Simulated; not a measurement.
**TiO2 (I4_1/amd): the equilibrium volume**

At what volume is TiO2 (I4_1/amd) free of pressure?

Method: DFT PBE, scalar-relativistic, plane waves, PAW.

3 further runs of the same task are left out: 3 set aside as unsound or not needed.

**What is known from experiment.**

**Q: What are the cell and the bond lengths?**

A: Anatase is tetragonal, space group I4₁/amd, with compiled cell edges a = 3.7842 Å and c = 9.5146 Å [6]. A compiled EXAFS result, taken at the Ti K edge, puts the six nearest oxygens at an average of 1.97 Å from titanium [7]; the shell in fact consists of four shorter and two slightly longer bonds. The handbook density of 3.84 g/cm³ [8] is a little over 1% below what this cell implies for stoichiometric TiO₂. The density therefore suits a rough check only.

**Q: Where does direct optical absorption set in?**

A: Ellipsometry at 20 K on an undoped single crystal shows a sharp peak at 3.79 eV for light polarized perpendicular to c, with an Urbach tail below it, and a broader feature at 4.61 eV [5]. For light polarized along c the peak is at 4.13 eV [5]. The 3.79 and 4.13 eV peaks stay in place in a crystal n-doped to 2 × 10¹⁹ cm⁻³ [5]. The source reports strongly bound excitons in anatase [5], so the 3.79 eV peak is not the direct quasiparticle gap, which lies higher by roughly 0.2 eV. The smallest gap is indirect and lies below the peak.

**Q: Where are the Raman lines?**

A: In a commercial powder with crystallites of about 200 nm, excited at 514.5 nm, the Eg modes are at 143.0 (at 298 K), 197.8 and 638.4 cm⁻¹, and the lower B1g mode is at 394.8 cm⁻¹, all at room temperature and within ±0.6 cm⁻¹ [2]. A single position, 516.1 cm⁻¹, is given for both A1g and the upper B1g mode [2], so it cannot test the splitting between them.

**Q: How do the infrared modes respond to strain?**

A: Single-crystal values quoted from earlier work put the two transverse Eu modes at 262.0 and 435 cm⁻¹, and the A2u mode at 367 cm⁻¹ [9]. Epitaxial films on (110) NdGaO₃, stretched in the plane and compressed along c, have lower Eu frequencies at room temperature. In a 20 nm film strained by 1.67% along a and 1.44% along b, the lower mode is at 242.7 or 244.6 cm⁻¹, depending on polarization, and the upper one at 425.8 or 424.9 cm⁻¹ [9]. In films of 80 and 100 nm, with strains of 0.8% or less, the lower mode lies between 252.8 and 257.3 cm⁻¹ [9]. The source regards the shifts in these two films as equal within error, and argues from the small Eu shifts that a dramatic softening of the A2u mode is unlikely [9].

**Q: What is its thermochemistry at room temperature?**

A: Compiled values give an enthalpy of formation from the elements of −224.6 kcal/mol at 298.15 K [1], a standard entropy of 49.9 J/(mol K) at 298 K [3] and a heat capacity Cp of 55.3 J/(mol K) at 298.15 K [4]. The enthalpy is too coarse a test for the energy difference between anatase and rutile, which is only a few kJ/mol.

Sources

[1] a printed reference work, on thermochemical properties of inorganic elements and compounds
[2] "Contactless Temperature Sensing at the Microscale Based on Titanium Dioxide Raman Thermometry" (2021, doi:10.3390/bios11040102)
[3] a printed reference work, on thermochemistry of titanium hydride, halides, oxides, carbide, nitride
[4] a printed reference work, on heat capacities of inorganic compounds
[5] "Strongly bound excitons in anatase TiO2 single crystals and nanoparticles" (2016, arXiv:1601.01244)
[6] a printed reference work, on octahedral connectivity and titanium dioxide polymorph structures
[7] a printed reference work, on structure of silica sonogels and aerogels
[8] a printed reference work, on physical properties and thermochemistry of common oxides
[9] "No clear evidence of ferroelectric order in tensile-strained anatase-TiO2 thin films grown on (110) NdGaO3 substrates" (2016, arXiv:1602.02571)

The runs below aren't set against these values.

**1. The structure to begin with**

Symmetry: I4_1/amd, No. 141, tetragonal system. Conventional cell: a = 3.783 Å, b = 3.783 Å, c = 9.615 Å, α = 90.00°, β = 90.00°, γ = 90.00°. Around Ti (site symmetry -4m2) lie 6 O at 1.94 to 1.99 Å. Around O (site symmetry 2mm) lie 3 Ti at 1.94 to 1.99 Å.

As a file:

```
Ti O
1.0
    -1.89127    1.89127    4.80751
     1.89127   -1.89127    4.80751
     1.89127    1.89127   -4.80751
Ti O
2 4
Cartesian
  0.0000 0.0000 0.0000
  0.0000 1.8913 2.4038
  0.0000 1.8913 4.3955
  0.0000 0.0000 1.9918
  0.0000 1.8913 0.4120
  0.0000 0.0000 7.6232
```

**2. At the starting volume (PBE, 6×6×6 mesh)**

File input.yaml:

```yaml
crystal:
  lattice:
    - [-1.89126984, 1.89126984, 4.8075107874]
    - [1.89126984, -1.89126984, 4.8075107874]
    - [1.89126984, 1.89126984, -4.8075107874]
  atoms:
    - { symbol: Ti, position: [0.0, 0.0, 0.0] }
    - { symbol: Ti, position: [0.75, 0.25, 0.5] }
    - { symbol: O, position: [0.95715212, 0.45715212, 0.5] }
    - { symbol: O, position: [0.20715212, 0.20715212, 0.0] }
    - { symbol: O, position: [0.54284788, 0.04284788, 0.5] }
    - { symbol: O, position: [0.79284788, 0.79284788, 0.0] }
basis:
  ecutwfc: 420
kpoints:
  mp_grid: { grid: [6, 6, 6] }
hamiltonian:
  xc: pbe
scf:
  occupations: { method: gaussian, width: 0.1 }
output:
  forces: true
  stress: true
  eigenvalues: true
```

On the command line:

```console
> dft run input.yaml --threads 8 --pin off --max-ram 16384MiB --backend cpu --events-out ev --progress --plain --runs-dir out
```

Standard output:

```text
Warning: RAYON_NUM_THREADS=8 ignored (pool sized by the plan → 8); use --threads N
basis.fft_grid_basis auto: the FFT boxes are laid along the combinations [[1, 0, 1], [0, 1, 1], [0, 0, 1]] of the cell's own vectors, 3.783, 3.783 and 5.501 Å long. The dense box has 27×27×40 points. Along the cell's own vectors, as sized, it would have 40×40×40, 2.19 times as many. Of the 16 symmetry operations that the crystal satisfies within crystal.symmetry.tolerance (time reversal apart; of a slab, those that keep its plane) the dense box along the cell's own vectors carries 16, and the one as laid loses 14 of those. basis.fft_grid_basis: typed keeps the cell's own vectors: state it where this run's energies or levels are differenced outside the engine with another run's, or held beside a run that keeps those vectors.
Engine: dft, aarch64-unknown-linux-gnu
Pseudopotentials: kind: paw
Pseudopotential: Ti, paw, valence charge 12, recommended cutoff 420 eV (normal), Ti.paw
Pseudopotential: O, paw, valence charge 6, recommended cutoff 420 eV (normal), O.paw
Functional definition: PBE
  parameter kappa = 0.804
  parameter beta = 0.06672455060314922
  exchange = pbe_x(kappa = kappa, mu = beta*pi^2/3)
  correlation = pbe_c(beta = beta)
Crystal: 6 atoms, lattice volume = 68.784 Å³
Basis set: ecut = 420 eV, 1333 PW (Γ), FFT grids on a1+a3, a2+a3, a3, exchange–correlation on 54×54×80 points (8 copies of the dense FFT grid, shifted against one another)
Bands: 30, of which v1, the nominal top of the filled ones, is band 24 counted from 1 (23 counted from 0)
Symmetry: 16 space group operations
Space group: I41/amd (ITA 141), of the structure as read, at distance tolerance 4.1e-5 Å
k-points: 30 of 216
Non-local potential: Ti, projectors of the file, l = 0: 3, l = 1: 2, l = 2: 3, l = 3: 1
Non-local potential: O, projectors of the file, l = 0: 2, l = 1: 2, l = 2: 1
PAW form: soft (Blöchl's): semilocal exchange-correlation on the pseudo side does not see the compensation charge
PAW one-centre angular grid: Ti, 590 points (default); XC on 64 Gauss nodes
PAW one-centre angular grid: O, 110 points (default); XC on 64 Gauss nodes
Initial density: superposition of atomic densities (neutral atoms: chi_scale 0, normalization atom), corrected by the library's trained network
Initial wavefunctions: pseudopotential atomic-orbital guess
Functional: x = pbe(κ = 0.804, μ = 0.2195149727645171), c = pbe(β = 0.06672455060314922)
SCF iter   1: F=—  HF=-7277.486069 eV  |F-HF|=—  |Δ(HF+E_count)|=         —  Δρ=3.37e-3  dr2=2.67e-3  ethr=1.77e-3  ⟨swp⟩=4.5  Hψ=3614  notcnv=0
preconditioner: auto → none  [insulator: Δε(μ)=2.202 eV  Ē_g=9.618 eV  σ=0.100 eV  W_gap=1.00  n_scr=14 (ndim 8)  ℏωp=25.3 eV  f_vac=0.104  D(μ)=0.00/eV (n_scr^D=0)  ε∞_Penn≈7.9]
SCF iter   2: F=—  HF=-7277.487705 eV  |F-HF|=—  |Δ(HF+E_count)|=   1.64e-3  Δρ=2.30e-3  dr2=2.43e-3  ethr=5.55e-6  ⟨swp⟩=2.7  Hψ=1755  notcnv=0
SCF iter   3: F=—  HF=-7277.487768 eV  |F-HF|=—  |Δ(HF+E_count)|=   6.33e-5  Δρ=1.48e-3  dr2=9.92e-4  ethr=5.05e-6  ⟨swp⟩=2.0  Hψ=1324  notcnv=0  defer=1
automatic band count: iteration 3 solves 29 bands in place of 30: the levels show a gap, and the empty bands left out lie too high to hold charge; the band table lists the bands solved (type scf.n_extra_bands for more)
SCF iter   4: F=—  HF=-7277.487910 eV  |F-HF|=—  |Δ(HF+E_count)|=   1.42e-4  Δρ=6.09e-4  dr2=1.53e-4  ethr=2.07e-6  ⟨swp⟩=2.0  Hψ=1024  notcnv=0  defer=1
SCF iter   5: F=—  HF=-7277.487960 eV  |F-HF|=—  |Δ(HF+E_count)|=   5.02e-5  Δρ=1.24e-4  dr2=6.39e-6  ethr=3.18e-7  ⟨swp⟩=2.0  Hψ=1124  notcnv=0
SCF iter   6: F=—  HF=-7277.487787 eV  |F-HF|=—  |Δ(HF+E_count)|=   1.73e-4  Δρ=1.30e-5  dr2=2.67e-8  ethr=2.08e-10  ⟨swp⟩=6.0  Hψ=4333  notcnv=0
SCF iter   7: F=-7277.487787 eV  HF=-7277.487787 eV  |F-HF|=1.42e-9  |Δ(HF+E_count)|=   7.78e-8  Δρ=1.83e-6  dr2=5.91e-10  ethr=5.57e-11  ⟨swp⟩=2.0  Hψ=3033  notcnv=0
SCF 1 converged in 7 iterations: F = -7277.487787 eV  dr2 = 5.91e-10
SCF converged after 7 iterations
Free energy (F): -7277.487787 eV
Harris-Foulkes:  -7277.487787 eV  (|F-HF|=1.42e-9)
Internal energy: -7277.487787 eV  (E = F + TS)
E sigma→0 (E₀):  -7277.487787 eV
Fermi energy:    8.253647 eV
--- Per-component energies (eV) ---
  E_band       = -460.792654
  E_kinetic    = 1247.300594
  E_local      = -3587.100972  (includes V_loc(G=0)·N_el)
  E_nonlocal   = 196.506393
  E_hartree    = 1391.177690
  E_xc         = -492.679150
  E_vxc        = -623.915698  (∫ρ·V_xc dr)
  E_paw        = -2722.127378  (= ΣΔE_a)
  E_vpaw       = -475.949170  (= ΣTr[D̂ρ^β])
  E_aug_tail   = 0.010104  (compensation charges beyond the density's cutoff)
  E_ewald      = -3310.575067
  E_smearing   = -0.000000  (= −TS)
  E_closure    = -0.000000  (closes the sum)
  Σ components = -7277.487787   (vs F -7277.487787, Δ=0.00e0)
--- Forces (eV/Å), atoms counted from 1 ---
  atom   1  Ti     0.00000000     0.00000000     0.00000000
  atom   2  Ti    -0.00000000     0.00000000    -0.00000000
  atom   3  O     -0.00000000    -0.00000000     0.04738839
  atom   4  O      0.00000000     0.00000000     0.04738839
  atom   5  O     -0.00000000    -0.00000000    -0.04738839
  atom   6  O      0.00000000     0.00000000    -0.04738839
  max |Σ_I F_I| component: 6.94e-18 eV/Å
--- Stress (GPa, compression-positive) ---
        3.376808      -0.000000       0.000000
       -0.000000       3.376808      -0.000000
        0.000000      -0.000000       3.483836
  P = ⅓ Tr σ = 3.4125 GPa (34.125 kbar)
--- Band table (eV; the first three rows and the last of 30) ---
  k-point 0: bands = ["-49.1448", "-49.0879", "-25.6094", "-25.3800", "-25.3800", "-25.3127", "-25.3127", "-25.2285", "-10.4197", "-9.3968", "-9.2881", "-8.9268", "3.2701", "3.3997", "3.3997", "3.7827", "5.1685", "5.1685", "5.2167", "6.4200", "6.4233", "6.4233", "6.7566", "6.7566", "9.3457", "10.0469", "11.2329", "11.2329", "11.2431"]
  k-point 1: bands = ["-49.1400", "-49.0907", "-25.6065", "-25.4244", "-25.3958", "-25.3391", "-25.3124", "-25.2231", "-10.1641", "-9.2469", "-9.1796", "-8.8570", "2.9403", "3.1219", "3.2241", "3.8417", "4.7009", "5.2219", "5.3768", "5.7232", "5.8632", "6.0284", "6.5520", "6.9706", "10.1449", "10.2781", "10.4677", "10.9074", "10.9147"]
  k-point 2: bands = ["-49.1275", "-49.0991", "-25.5981", "-25.5072", "-25.4241", "-25.3930", "-25.2989", "-25.2334", "-9.5680", "-8.9956", "-8.9323", "-8.7332", "2.5199", "2.7855", "3.0631", "4.0100", "4.1379", "4.1817", "4.2888", "4.5827", "5.1949", "6.2886", "6.6106", "7.1046", "10.2302", "10.5075", "10.6803", "10.9862", "11.5163"]
  k-point 29: bands = ["-49.1164", "-49.1164", "-25.4222", "-25.4222", "-25.4022", "-25.4022", "-25.2902", "-25.2902", "-9.8527", "-9.8527", "-9.1862", "-9.1862", "3.4822", "3.4822", "3.5257", "3.5257", "5.1888", "5.1888", "5.8612", "5.8612", "5.9548", "5.9548", "7.0947", "7.0947", "9.6845", "9.6845", "10.9780", "10.9780", "11.5090"]
```

It took 1.2 s on 8 threads of Arm Neoverse V1, shared host; peak memory 0.44 GiB.

Result: volume 11.464 Å³/atom, pressure 3.41 GPa, gap on the mesh 2.19 eV.

[end of part 1 of 2]
